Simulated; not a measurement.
CaCd, DFT, PBEsol, all-electron PAW with datasets made for the crystal, scalar-relativistic, run on 1 thread of Arm Neoverse V2 on a shared host.

The cell is the one relaxed in the Materials Project (mp-1073), not relaxed further here; entries there can be hypothetical. The listed cell was then made from it by scaling, straining or moving an atom.

Command: `dft run input.yaml --threads 1 --pin off --max-ram 2048MiB --backend cpu --events-out ev --progress --plain --runs-dir out`

```yaml
crystal:
  lattice:
    - [3.80926031, 0.0, 0.0]
    - [0.0, 3.80926031, 0.0]
    - [0.0, 0.0, 3.80926031]
  atoms:
    - { symbol: Ca, position: [0.0, 0.0, 0.0] }
    - { symbol: Cd, position: [0.5092813295, 0.5092813295, 0.5] }
kpoints:
  mp_grid: { grid: [10, 10, 10] }
scf:
  occupations: { method: fermi_dirac, width: 0.05 }
hamiltonian:
  xc: pbesol
  pseudopotentials: { kind: all_electron, datasets: crystal }
output:
  forces: true
  stress: true
  eigenvalues: true
  efg: { contact_densities: true }
```

**Question.** How large is the problem that the program sets up?

**Answer.** 186 irreducible k-points, 461 plane waves at Γ, 18 bands.

**Question.** About how long does it take, and how much memory does it use?

**Answer.** 33 s of wall time for 8 SCF iterations, with a peak of 0.79 GiB. Times on shared machines scatter by tens of per cent.

**Question.** And the same cell and mesh by LAPW (all electrons), asked for forces, stress, eigenvalues, on the same hardware?

**Answer.** 44 s, peak memory 0.48 GiB.

**Question.** And the same cell and mesh by PAW with the default files, asked for forces, stress, eigenvalues, efg, on the same hardware?

**Answer.** 14 s, peak memory 0.49 GiB.
